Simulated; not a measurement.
# YbSb: constraining the magnetisation

System: YbSb, an experimental structure (space group Fm-3m); the cell holds 2 atoms. Source: COD entry 1539153; the sample's temperature and pressure aren't taken into account, and it need not be the stable phase.

```
CELL_PARAMETERS angstrom
0.00000 3.04000 3.04000
3.04000 0.00000 3.04000
3.04000 3.04000 0.00000
ATOMIC_POSITIONS crystal
Yb 0.50000 0.50000 0.50000
Sb 0.00000 0.00000 0.00000
```

Site labels below count the atoms in this order, from 1.

Computed with a development build ahead of 0.2.0, DFT, LDA, PAW, plane waves, scalar-relativistic.

```
Plane-wave cutoff : 420 eV
k-point mesh      : 8×8×8 (Γ-centred)
Occupations       : Fermi–Dirac smearing, 0.1 eV
Valence electrons : 39
```

The total moment includes the space between the atomic spheres.

Spin–orbit coupling is left out, so orbital moments of the f shell are missing. A semilocal functional without U tends to delocalise d and f electrons. The cell's symmetry can hold the f shell in a filling that isn't the lowest.

The total moment of the cell is held fixed (separate Fermi levels for the two spins), shared at the start among the Yb atoms with one sign; no search for lower states follows. Energies are free energies per cell above the lowest run, the runs with a free moment included. Each row is one local solution, which need not be the lowest state at that M. The run at M = 0 starts without moments and gives the spin-unpolarised solution. The cell holds one magnetic atom, so only parallel order fits; orders in a larger cell may lie lower.

The run at M = 0.50 μB took 2.3 s on 2 threads of Intel(R) Xeon(R) Platinum 8488C, on a shared host, peak memory 0.49 GiB.

| fixed M (μB/cell) | F − F(lowest) (meV/cell) | moments of Yb1 Sb2 (μB) |
| --- | --- | --- |
| 0.00 | 0 | 0.00 0.00 |
| 0.13 | 1 | 0.11 0.01 |
| 0.25 | ? | ? |
| 0.38 | 10 | 0.29 0.04 |
| 0.50 | 21 | 0.35 0.07 |
| 0.63 | 40 | 0.41 0.11 |
| 0.75 | ? | ? |
| 0.88 | 105 | 0.50 0.19 |
| 1.00 | 166 | 0.53 0.22 |

Q: Fill in the row for M = 0.25 μB.

A: 3 meV; moments Yb1 0.21, Sb2 0.02 μB.

Q: Fill in the row for M = 0.75 μB.

A: 66 meV; moments Yb1 0.45, Sb2 0.14 μB.

With the constraint released: “usual moment scaled by 0.1, free total moment [Yb1 0.10 μB]” ends at 0.00 μB, 0 meV; “usual moment, free total moment [Yb1 1.00 μB]” ends at 0.00 μB, 0 meV.
